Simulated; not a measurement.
# MnPt3: a faulty run and its cure

Someone meant to compute MnPt3 with PBEsol, plane waves and PAW and wrote this input.

```yaml
crystal:
  lattice:
    - [3.897, 0.0, 0.0]
    - [0.0, 3.897, 0.0]
    - [0.0, 0.0, 3.897]
  atoms:
    - { symbol: Mn, position: [0.0, 0.0, 0.0], spin: 4.11 }
    - { symbol: Pt, position: [0.0, 0.5, 0.5], spin: 0.16 }
    - { symbol: Pt, position: [0.5, 0.0, 0.5], spin: 0.16 }
    - { symbol: Pt, position: [0.5, 0.5, 0.0], spin: 0.16 }
basis:
  ecutwfc: 420
kpoints:
  mp_grid: { grid: [12, 12, 12] }
hamiltonian:
  xc: pbesol
scf:
  occupations: { method: fixed }
output:
  forces: true
  stress: true
  eigenvalues: true
  populations: true
magnetization:
  spin_polarized: true
```

Command:

```bash
dft run input.yaml --threads 1 --pin off --max-ram 2560MiB --backend cpu --events-out ev --progress --plain --runs-dir out
```

The program printed:

```text
Error: inconsistent input (scf.occupations.method, magnetization): a σ = 0 step fill (method: fixed, or a smearing width below the step floor) cannot realise an odd electron count (69) without a locked total moment — the per-k integer fill puts the same N_el/2 bands in each spin channel …
```

Question: What is wrong, and how is it cured?

Answer: The fault is fixed occupations on a metal. Without a lock, fixed occupations put as many bands into one spin channel as into the other, which a net moment or an odd electron count rules out, and in a metal no fixed count holds at every k-point. The cure is a smearing.

Fix (which also takes the starting moments of the reference run):

```diff
 crystal:
   atoms:
-    - { symbol: Mn, position: [0.0, 0.0, 0.0], spin: 4.11 }
-    - { symbol: Pt, position: [0.0, 0.5, 0.5], spin: 0.16 }
-    - { symbol: Pt, position: [0.5, 0.0, 0.5], spin: 0.16 }
-    - { symbol: Pt, position: [0.5, 0.5, 0.0], spin: 0.16 }
+    - { symbol: Mn, position: [0.0, 0.0, 0.0], spin: 4.1 }
+    - { symbol: Pt, position: [0.0, 0.5, 0.5], spin: 0.13 }
+    - { symbol: Pt, position: [0.5, 0.0, 0.5], spin: 0.13 }
+    - { symbol: Pt, position: [0.5, 0.5, 0.0], spin: 0.13 }
 scf:
-  occupations: { method: fixed }
+  occupations: { method: gaussian, width: 0.1 }
```

With the mended input the run converges and gives a pressure of -4.43 GPa, site moments (μB) Mn +3.73, Pt +0.15 (×3).

Time of the mended run: 30 s on 1 thread of Intel(R) Xeon(R) Platinum 8124M CPU @ 3.00GHz (Skylake/Cascade Lake) (shared host), peak memory 0.64 GiB.